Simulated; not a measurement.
**ZrSeS under changes of volume**

One of the cells (25.311 Å³/atom); the others are scaled copies at fixed shape and fractional positions:

```xyz
3
Lattice="3.7500 0.0000 0.0000 -1.8750 3.2476 0.0000 0.0000 0.0000 6.2348" Properties=species:S:1:pos:R:3 pbc="T T T"
Zr    0.0000    0.0000    0.0780
Se    1.8750    1.0825    4.6972
S     0.0000    2.1651    1.4596
```

The cell comes from a database or a generator and needn't be the stable form of this composition.

| Quantity | Value |
| --- | --- |
| Program | unnamed code |
| Functional | r2SCAN |
| Potentials or basis | built-in PAW |
| Cutoff | 500 eV (not typed: the program's choice for these potentials) |
| k mesh | 8 × 8 × 5 |
| Occupations | fermi-dirac, width 0.05 eV |
| Spin | no spin polarisation |

| volume (Å³/atom) | energy over the lowest point (meV/atom) | pressure (GPa) | gap on the mesh (eV) | largest force (eV/Å) |
| --- | --- | --- | --- | --- |
| 23.792 | ? | ? | ? | ? |
| 24.298 | 11.39 | 3.8 | 0.97 | 0.474 |
| 24.804 | 2.69 | 1.8 | 1.00 | 0.218 |
| 25.311 | 0.00 | 0.0 | 1.02 | 0.022 |
| 25.817 | 2.73 | -1.7 | 1.04 | 0.242 |
| 26.323 | 10.36 | -3.1 | 1.06 | 0.448 |
| 26.829 | 22.42 | -4.5 | 1.08 | 0.640 |

Q: What does the run at 23.792 Å³/atom give?

A: Energy over the lowest point 26.72 meV/atom; pressure 6.0 GPa; gap on the mesh 0.94 eV; largest force 0.750 eV/Å.

Worked out: A Birch-Murnaghan fit of order 3 (a polynomial in V^(-2/3)) to the other rows has its minimum at 25.30 Å³/atom with B0 = V·E''(V) = 86 GPa and B' = 4.1 at fixed shape and positions, which overstates the stiffness. It gives 26.73 meV/atom at 23.792 Å³/atom, against the run's 26.72, and -dE/dV = 6.0 GPa, against 6.0. A straight line through the other rows of the gap, of slope 1.08 eV per unit of ln V, extrapolates to 0.95 eV, against the run's 0.94.

Energies are extrapolated to zero smearing.

Caveats: odd divisions of the mesh miss points on the zone boundary, where band edges often lie, so the gap on the mesh can be too wide; the PAW data sets come from PBE, with cores solved anew for the run's functional, which leaves a small shift of forces and pressure.

A mesh can miss the band edges. Spin-orbit coupling on Se, Zr is left out.

Time and hardware: 7 timed runs behind this (r2SCAN single point; inputs of 3 atoms) took 7 to 9.5 s of wall time each (median 8.3 s), on 2 threads of Arm Neoverse V2. Launch command: `dft run input.yaml --threads 2 --pin off --max-ram 5632MiB --backend cpu --events-out ev --progress --plain --runs-dir out`. The hosts were shared, so the times are rough. The program was a development build.
